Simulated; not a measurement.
Crystal: Hf2Si.

```xyz
6
Lattice="-3.2754 3.2754 2.5828 3.2754 -3.2754 2.5828 3.2754 3.2754 -2.5828" Properties=species:S:1:pos:R:3 pbc="T T T"
Hf    4.3004    1.0251    0.0000
Hf    2.2503    1.0251    2.5828
Hf   -1.0251    2.2503    2.5828
Hf    1.0251    2.2503    0.0000
Si    0.0000    0.0000    3.8742
Si    0.0000    0.0000    1.2914
```

The cell comes from a database or a generator and needn't be the stable form of this composition.

| Quantity | Value |
| --- | --- |
| Program | unnamed code |
| Task | single point |
| Functional | PBE |
| Potentials or basis | built-in PAW |
| Cutoff | 420 eV (not typed: the program's choice for these potentials) |
| k mesh | 7 × 7 × 7 |
| Occupations | fermi-dirac, width 0.05 eV |
| Spin | no spin polarisation |

On this cell: pressure 2.2 GPa; largest force 0.095 eV/Å; band gap on the k mesh none (metal or under the smearing width).

The same run follows on a disturbed copy (atoms moved at random, drawn with an rms of 0.05 Å):

```
Hf Si
1.0
    -3.27535    3.27535    2.58282
     3.27535   -3.27535    2.58282
     3.27535    3.27535   -2.58282
Hf Si
4 2
Cartesian
  4.2551 1.0873 0.0159
  2.2421 1.0252 2.6370
  -0.9964 2.2929 2.5711
  1.0434 2.2549 -0.0058
  -0.0364 -0.0378 3.8379
  0.0435 0.0275 1.2625
```

Problem. What changes?

Solution. The energy (extrapolated to zero smearing) moves by +17.1 meV/atom; pressure 2.5 GPa; largest force 1.079 eV/Å; band gap on the k mesh none (metal or under the smearing width).

Forces on the atoms (eV/Å):
```
Hf   0.883 -0.595 -0.175
Hf   0.067  0.217 -0.338
Hf  -0.332 -0.377  0.064
Hf  -0.236 -0.029 -0.174
Si   0.149  0.765  0.571
Si  -0.531  0.018  0.054
```

Stress tensor (GPa, compression positive):
```
 2.04  0.37 -0.12
 0.37  2.98  0.51
-0.12  0.51  2.54
```

Of two timed runs behind this (PBE single point; inputs of 6 atoms), the shorter took 6.1 s of wall time and the longer 72 s, on 2 threads of AMD EPYC 7B13 (Zen 3). Launch command: `dft run input.yaml --threads 2 --pin off --max-ram 5120MiB --backend cpu --events-out ev --progress --plain --runs-dir out`. The hosts were shared, so the times are rough. The program was a development build.
